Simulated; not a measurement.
Input and steps of a relaxation of cell and atoms on BaTiO₃ (P1) from a database structure (a plane-wave code, PBEsol). It starts from a supercell of the PBEsol minimum, slightly strained and with each coordinate displaced at random by about 0.03 Å.

```yaml
crystal:
  lattice:
    - [2.8596443966, 1.6696848285, 2.3085224679]
    - [-5.6336125, 3.1947725307, 4.6143682812]
    - [-0.0411933191, -3.2303929042, 2.2820080681]
  atoms:
    - { symbol: Ba, position: [-0.0173748705, 0.0056291776, -0.0044140412] }
    - { symbol: Ti, position: [0.5075313958, 0.2570867696, 0.52055357] }
    - { symbol: O, position: [0.4870254334, 0.4912583742, 0.480124558] }
    - { symbol: O, position: [0.4957565449, 0.2392749611, 0.9807508156] }
    - { symbol: O, position: [0.9733794438, 0.2392423301, 0.4864445623] }
    - { symbol: Ba, position: [-0.004431248, 0.5012646496, 0.0039821674] }
    - { symbol: Ti, position: [0.5008803053, 0.7591226053, 0.5175447355] }
    - { symbol: O, position: [0.4856361867, 0.9998576114, 0.4905799202] }
    - { symbol: O, position: [0.4843289226, 0.748374271, 0.9751969232] }
    - { symbol: O, position: [0.9733665704, 0.7443270252, 0.4824062648] }
kpoints:
  mp_grid: { grid: [4, 2, 4] }
hamiltonian:
  xc: pbesol
scf:
  occupations: { method: fermi_dirac, width: 0.05 }
relax:
  f_tol: 0.01
  cell: {}
  max_steps: 120
```

The trajectory has 9 recorded frames, each with fractional positions and then forces in eV/Å along x, y and z. The last, and any step after a large change of cell, is solved on a basis re-selected at its cell; pressure is positive in compression.

Step 1: energy 0.0 meV/atom from step 1, largest force component 0.769 eV/Å, pressure +0.99 GPa; a = 4.037 Å, b = 7.952 Å, c = 3.955 Å, α = 89.20°, β = 90.87°, γ = 90.22°
```
Ba 0.9826 0.0056 0.9956     0.339  -0.116   0.201
Ti 0.5075 0.2571 0.5206     0.389   0.241  -0.524
O  0.4870 0.4913 0.4801    -0.380  -0.014   0.234
O  0.4958 0.2393 0.9808    -0.567  -0.146   0.197
O  0.9734 0.2392 0.4864    -0.193   0.237   0.485
Ba 0.9956 0.5013 0.0040    -0.035   0.003  -0.020
Ti 0.5009 0.7591 0.5175    -0.135   0.588   0.019
O  0.4856 0.9999 0.4906     0.624  -0.377  -0.769
O  0.4843 0.7484 0.9752     0.029  -0.374   0.047
O  0.9734 0.7443 0.4824    -0.071  -0.041   0.130
```

Step 2: energy -3.6 meV/atom from step 1, largest force component 0.373 eV/Å, pressure +0.01 GPa; a = 4.017 Å, b = 7.963 Å, c = 3.992 Å, α = 90.56°, β = 88.26°, γ = 89.33°
```
Ba 0.0120 0.0015 0.0134    -0.353   0.098  -0.251
Ti 0.5066 0.2553 0.5144    -0.095   0.201   0.225
O  0.4748 0.4899 0.4835    -0.280   0.294   0.373
O  0.4794 0.2479 0.9737     0.184  -0.307   0.091
O  0.9779 0.2489 0.4838     0.053  -0.151  -0.240
Ba 0.9869 0.5035 0.0027     0.347   0.008  -0.138
Ti 0.5029 0.7563 0.5165     0.285   0.146   0.002
O  0.4854 0.9943 0.4874     0.202  -0.098  -0.287
O  0.4817 0.7443 0.9737    -0.093  -0.192   0.209
O  0.9784 0.7435 0.4842    -0.249   0.000   0.017
```

Step 3: energy -13.2 meV/atom from step 1, largest force component 0.393 eV/Å, pressure +0.98 GPa; a = 3.999 Å, b = 7.949 Å, c = 3.961 Å, α = 90.00°, β = 89.99°, γ = 89.86°
```
Ba 0.9950 0.0009 0.9958     0.022   0.014   0.031
Ti 0.5084 0.2588 0.4994     0.335  -0.206  -0.176
O  0.4818 0.4943 0.4906     0.008  -0.003  -0.036
O  0.4804 0.2463 0.9891    -0.035   0.081   0.004
O  0.9748 0.2477 0.4898    -0.065  -0.037  -0.006
Ba 0.9953 0.5010 0.9966     0.006   0.040   0.028
Ti 0.5109 0.7537 0.5034    -0.393   0.164   0.310
O  0.4820 0.9928 0.4908     0.046  -0.009  -0.047
O  0.4824 0.7445 0.9867     0.034  -0.042  -0.049
O  0.9751 0.7453 0.4911     0.044  -0.001  -0.060
```

Step 4: energy -14.3 meV/atom from step 1, largest force component 0.068 eV/Å, pressure -0.27 GPa; a = 4.005 Å, b = 7.993 Å, c = 3.987 Å, α = 89.83°, β = 89.87°, γ = 89.83°
```
Ba 0.9958 0.0019 0.9993     0.001   0.001   0.033
Ti 0.5098 0.2585 0.5115    -0.007  -0.010  -0.068
O  0.4818 0.4918 0.4871    -0.017   0.010   0.012
O  0.4813 0.2451 0.9810     0.001  -0.017   0.013
O  0.9740 0.2455 0.4875     0.026   0.013   0.013
Ba 0.9959 0.5019 0.9993     0.001   0.002   0.032
Ti 0.5098 0.7584 0.5117    -0.007  -0.004  -0.068
O  0.4819 0.9918 0.4872    -0.020   0.011   0.011
O  0.4816 0.7451 0.9810    -0.001  -0.020   0.011
O  0.9742 0.7455 0.4876     0.022   0.014   0.012
```

Step 5: energy -14.6 meV/atom from step 1, largest force component 0.006 eV/Å, pressure +0.02 GPa; a = 3.999 Å, b = 7.981 Å, c = 3.984 Å, α = 89.83°, β = 89.87°, γ = 89.84°
```
Ba 0.9960 0.0020 0.9997     0.001   0.000  -0.001
Ti 0.5084 0.2578 0.5109     0.000   0.000  -0.006
O  0.4819 0.4922 0.4871     0.001   0.001   0.002
O  0.4818 0.2452 0.9814    -0.001   0.000   0.000
O  0.9750 0.2455 0.4873    -0.001  -0.002   0.004
Ba 0.9960 0.5020 0.9997     0.000   0.000   0.001
Ti 0.5084 0.7578 0.5109     0.000  -0.002  -0.005
O  0.4819 0.9923 0.4871     0.000  -0.001   0.002
O  0.4816 0.7452 0.9815     0.001   0.001   0.002
O  0.9750 0.7455 0.4875     0.000   0.001   0.000
```

Step 6: energy -14.9 meV/atom from step 1, largest force component 0.006 eV/Å, pressure +0.05 GPa; a = 3.999 Å, b = 7.981 Å, c = 3.984 Å, α = 89.83°, β = 89.87°, γ = 89.84°
```
Ba 0.9960 0.0020 0.9997     0.001   0.000  -0.001
Ti 0.5084 0.2578 0.5109     0.000   0.000  -0.006
O  0.4819 0.4922 0.4871     0.001   0.001   0.002
O  0.4818 0.2452 0.9814    -0.001   0.000   0.001
O  0.9750 0.2455 0.4873    -0.001  -0.001   0.004
Ba 0.9960 0.5020 0.9997     0.000   0.000   0.001
Ti 0.5084 0.7578 0.5109     0.000  -0.002  -0.005
O  0.4819 0.9923 0.4871     0.000  -0.001   0.002
O  0.4816 0.7452 0.9815     0.001   0.001   0.002
O  0.9750 0.7455 0.4875     0.000   0.002   0.000
```

Step 7: energy -14.9 meV/atom from step 1, largest force component 0.005 eV/Å, pressure -0.04 GPa; a = 3.994 Å, b = 7.983 Å, c = 3.990 Å, α = 89.85°, β = 89.84°, γ = 89.84°
```
Ba 0.9956 0.0020 0.0000    -0.001  -0.001   0.001
Ti 0.5075 0.2578 0.5116     0.000   0.000   0.005
O  0.4821 0.4922 0.4870     0.002  -0.001  -0.002
O  0.4821 0.2453 0.9809     0.000   0.002  -0.001
O  0.9757 0.2454 0.4871    -0.002  -0.001  -0.002
Ba 0.9956 0.5020 0.0000     0.000   0.000   0.000
Ti 0.5075 0.7578 0.5116     0.000   0.000   0.004
O  0.4821 0.9922 0.4870     0.002  -0.001  -0.002
O  0.4821 0.7453 0.9809     0.000   0.002  -0.002
O  0.9757 0.7454 0.4870    -0.001  -0.001  -0.001
```

Step 8: energy -14.9 meV/atom from step 1, largest force component 0.000 eV/Å, pressure 0.00 GPa; a = 3.993 Å, b = 7.983 Å, c = 3.990 Å, α = 89.85°, β = 89.84°, γ = 89.84°
```
Ba 0.9956 0.0020 0.0001     0.000   0.000   0.000
Ti 0.5075 0.2578 0.5117     0.000   0.000   0.000
O  0.4821 0.4922 0.4870     0.000   0.000   0.000
O  0.4821 0.2453 0.9808     0.000   0.000   0.000
O  0.9757 0.2454 0.4870     0.000   0.000   0.000
Ba 0.9956 0.5020 0.0001     0.000   0.000   0.000
Ti 0.5075 0.7578 0.5117     0.000   0.000   0.000
O  0.4821 0.9922 0.4870     0.000   0.000   0.000
O  0.4821 0.7453 0.9808     0.000   0.000   0.000
O  0.9757 0.7454 0.4870     0.000   0.000   0.000
```

Step 9: energy -14.9 meV/atom from step 1, largest force component 0.000 eV/Å, pressure 0.00 GPa; a = 3.993 Å, b = 7.983 Å, c = 3.990 Å, α = 89.85°, β = 89.84°, γ = 89.84°
```
Ba 0.9956 0.0020 0.0001     0.000   0.000   0.000
Ti 0.5075 0.2578 0.5117     0.000   0.000   0.000
O  0.4821 0.4922 0.4870     0.000   0.000   0.000
O  0.4821 0.2453 0.9808     0.000   0.000   0.000
O  0.9757 0.2454 0.4870     0.000   0.000   0.000
Ba 0.9956 0.5020 0.0001     0.000   0.000   0.000
Ti 0.5075 0.7578 0.5117     0.000   0.000   0.000
O  0.4821 0.9922 0.4870     0.000   0.000   0.000
O  0.4821 0.7453 0.9808     0.000   0.000   0.000
O  0.9757 0.7454 0.4870     0.000   0.000   0.000
```

The walk took 7 steps and changed the volume by +0.2 %. The last SCF, on a fresh basis, lies 14.9 meV an atom below the first. At the end: space group R3m (No. 160), trigonal; conventional cell a = 5.637 Å, c = 6.933 Å, 12.72 Å³ an atom. Ba has 12 O at 2.75–2.90 Å; Ti has 6 O at 1.87–2.13 Å; O has 2 Ti at 1.88–2.13 Å and 4 Ba at 2.75–2.90 Å; O has 2 Ti at 1.88–2.12 Å and 4 Ba at 2.75–2.90 Å.

Command: `dft run input.yaml --threads 2 --pin off --max-ram 2211MiB --backend cpu --events-out ev --progress --plain --runs-dir out`. It took 51 s on 2 threads of Arm Neoverse V2, with other jobs on the host; peak host memory 0.43 GiB.

(Simulation; spin polarisation is off.)
